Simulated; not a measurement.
The system is BaC2.

```
Ba C
1.0
    -2.20352    2.20352    3.63449
     2.20352   -2.20352    3.63449
     2.20352    2.20352   -3.63449
Ba C
1 2
Cartesian
  0.0000 0.0000 0.0000
  0.0000 0.0000 3.0020
  0.0000 0.0000 4.2670
```

The cell comes from a database or a generator and needn't be the stable form of this composition.

| Quantity | Value |
| --- | --- |
| Program | unnamed code |
| Task | single point |
| Functional | PBE |
| Potentials or basis | built-in PAW |
| Cutoff | 420 eV (not typed: the program's choice for these potentials) |
| k mesh | 9 × 9 × 9 |
| Occupations | fermi-dirac, width 0.05 eV |
| Spin | no spin polarisation |

On this cell: pressure -0.6 GPa; largest force 0.098 eV/Å; band gap on the k mesh 1.70 eV, indirect (least direct gap 2.40 eV).

The same run follows on a disturbed copy (atoms moved at random, drawn with an rms of 0.05 Å):

```
Ba C
1.0
    -2.20352    2.20352    3.63449
     2.20352   -2.20352    3.63449
     2.20352    2.20352   -3.63449
Ba C
1 2
Direct
  0.00724 0.98409 0.99964
  0.40291 0.41242 0.99864
  0.57970 0.58688 0.00336
```

Question: What does the disturbed cell give?

Answer: The energy moves by +2.8 meV/atom; pressure -0.1 GPa; largest force 0.323 eV/Å; band gap on the k mesh 1.71 eV, indirect (least direct gap 2.41 eV).

Forces on the atoms (eV/Å):
```
Ba   0.116 -0.107 -0.013
C   -0.056  0.058 -0.301
C   -0.059  0.048  0.314
```

Stress tensor (GPa, compression positive):
```
-0.26 -0.15  0.03
-0.15 -0.25  0.08
 0.03  0.08  0.08
```

Caveats: odd divisions of the mesh miss points on the zone boundary, where band edges often lie, so the gap on the mesh can be too wide; spin-orbit coupling is left out, which moves the levels of the heavy elements.

A k mesh can miss the band edges.

Timing: of two timed runs behind this (PBE single point; inputs of 3 atoms), the shorter needed 9.2 s of wall time and the longer 52 s, on 2 threads of AMD EPYC (Zen 3). Launch command: `dft run input.yaml --threads 2 --pin off --max-ram 5120MiB --backend cpu --events-out ev --progress --plain --runs-dir out`. The hosts were shared, so the times are rough. The program was a development build.
